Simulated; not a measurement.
# Field gradients at the nuclei of LiCrS$_{2}$

```
Li Cr S
1.0
     3.45600    0.00000    0.00000
    -1.72800    2.99298    0.00000
     0.00000    0.00000    6.02000
Li Cr S
1 1 2
Cartesian
  0.0000 0.0000 3.0100
  0.0000 0.0000 0.0000
  0.0000 1.9953 1.3527
  1.7280 0.9977 4.6673
```

Atoms are numbered in the order listed.

The conventional cell has a = 3.456 Å, b = 3.456 Å, c = 6.020 Å, α = 90.00°, β = 90.00°, γ = 120.00°. Li (atom 1) is surrounded by 6 S at 2.59 Å. Cr (atom 2) is surrounded by 6 S at 2.41 Å. S (atom 3) is surrounded by 3 Cr at 2.41 Å and 3 Li at 2.59 Å.

The cell is COD entry 4344371, as deposited and not checked against the literature; nothing was relaxed.

Other magnetic orders may lie lower; this is the state that the run reached.

Methods: DFT, PBE, all-electron PAW with datasets made for the crystal, scalar-relativistic; DFT, PBE, PAW with the program's default frozen-core files, scalar-relativistic.

For the crystal-made all-electron datasets (AE datasets): a Γ-centred 14×14×7 k mesh, Fermi–Dirac smearing of 0.03 eV, cutoff 280 eV (chosen by the program for this cell), spin-polarised from start moments Cr2 3 μB, ending with a cell moment of 3.00 μB. PAW takes a cutoff of 420 eV at this cell. The runs share mesh, smearing and spin set-up.

Vzz is the principal value of largest size of the traceless field-gradient tensor, in 10²¹ V/m², and η = (Vxx − Vyy)/Vzz with |Vzz| ≥ |Vyy| ≥ |Vxx|.

```
site  site symmetry  Vzz (η), AE datasets      Vzz (η), PAW
 Li1           -3m.      -0.03 (η = 0.00)  -0.03 (η = 0.00)
 Cr2           -3m.       0.91 (η = 0.00)   0.86 (η = 0.00)
  S3            3m.      -0.96 (η = 0.00)  -0.95 (η = 0.00)
```

The Cartesian tensor at S3 from AE datasets, in 10²¹ V/m²:

```
 0.48  0.00  0.00
 0.00  0.48  0.00
 0.00  0.00 -0.96
```

Q: Taking Q(S-33) = -0.0678 b, what quadrupole coupling constant follows at S3 from AE datasets?

A: Cq = eQVzz/h = 24.180 MHz × -0.0678 × (-0.96) = 1.57 MHz.

Of two timed runs behind this (inputs of 4 atoms), the shorter took 41 s of wall time and the longer 63 s, on one thread (processor not recorded). The program was a development build.
